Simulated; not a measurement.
## MgAu under changes of volume

One of the cells (17.307 Å³/atom); the others are scaled copies at fixed shape and fractional positions:

```
Au Mg
1.0
     3.25900    0.00000    0.00000
     0.00000    3.25900    0.00000
     0.00000    0.00000    3.25900
Au Mg
1 1
Cartesian
  0.0000 0.0000 0.0000
  1.6295 1.6295 1.6295
```

| Property | Result |
| --- | --- |
| Program | unnamed code |
| Functional | PBEsol |
| Potentials or basis | JTH PAW |
| Cutoff | 900 eV (not typed: the program's choice for these potentials) |
| k mesh | 8 × 8 × 8 |
| Occupations | fermi-dirac, width 0.05 eV |
| Spin | no spin polarisation |

```tsv
volume (Å³/atom)	energy over the lowest point (meV/atom)	pressure (GPa)
16.269	21.48	6.9
16.615	9.42	4.4
16.961	?	?
17.307	0.00	0.2
17.653	1.52	-1.5
17.999	6.57	-3.1
18.345	14.73	-4.4
```

Task: What does the run at 16.961 Å³/atom give?

Result: Energy over the lowest point 2.46 meV/atom; pressure 2.2 GPa.

Worked out: A Birch-Murnaghan fit of order 3 (a polynomial in V^(-2/3)) to the other rows has its minimum at 17.34 Å³/atom with B0 = V·E''(V) = 91 GPa and B' = 5.2. It gives 2.46 meV/atom at 16.961 Å³/atom, against the run's 2.46, and -dE/dV = 2.1 GPa, against 2.2.

Energies are extrapolated to zero smearing.

Time and hardware: 7 timed runs behind this (PBEsol single point; inputs of 2 atoms) took 2.3 to 3.1 s of wall time each (median 2.7 s), on 2 threads of Arm Neoverse V1. Launch command: `dft run input.yaml --threads 2 --pin off --max-ram 5632MiB --backend cpu --events-out ev --progress --plain --runs-dir out`. The hosts were shared, and the program was a development build.
